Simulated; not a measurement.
YbMn2Sb2:

```
Yb Sb Mn
1.0
     4.52200    0.00000    0.00000
    -2.26100    3.91617    0.00000
     0.00000    0.00000    7.43900
Yb Sb Mn
1 2 2
Direct
  0.00000 0.00000 0.00000
  0.66667 0.33333 0.74000
  0.33333 0.66667 0.26000
  0.66667 0.33333 0.38000
  0.33333 0.66667 0.62000
```

Alike in all runs: program unnamed; functional PBEsol; potentials or basis built-in PAW; cutoff 420 eV (not typed: the program's choice for these potentials); k mesh 5 × 5 × 3; occupations fermi-dirac, width 0.05 eV.

The same cell was started in several ways:

```tsv
start	free energy over the lowest (meV/atom)	net moment (μB)	site or absolute moments (μB)	gap
collinear spin, ferrimagnetic start of up to 4 μB	0.0	0.00	Yb +0.00; Sb -0.00, +0.00; Mn -3.82, +3.82	none (metal or under the smearing width)
collinear spin, ferromagnetic start of up to 4 μB	111.7	8.34	Yb +0.02; Sb -0.03; Mn +3.83	none (metal or under the smearing width)
collinear spin, random start of up to 1.09 μB	0.0	0.00	Yb -0.00; Sb +0.00, -0.00; Mn +3.82, -3.82	none (metal or under the smearing width)
collinear spin, antiferromagnetic start of up to 4 μB	0.0	0.00	Yb +0.00; Sb -0.00, +0.00; Mn -3.82, +3.82	none (metal or under the smearing width)
```

The spin-polarised runs without a constraint all converged, yet they end up to 112 meV/atom apart: a converged run can sit in a state that isn't the lowest. A still lower state may exist.

Caveats: spin-orbit coupling is left out, which moves the levels of the heavy elements; without U or exact exchange the f levels are misplaced, which can close gaps and shift moments and volumes; the magnetic or orbital state may not be the lowest (some runs).

Cost: 4 timed runs behind this (PBEsol single point; inputs of 5 atoms) needed 16 to 30 s of wall time each, on 2 threads of Arm Neoverse V1. Launch command: `dft run input.yaml --threads 2 --pin off --max-ram 5632MiB --backend cpu --events-out ev --progress --plain --runs-dir out`. The hosts were shared, and the program was a development build.
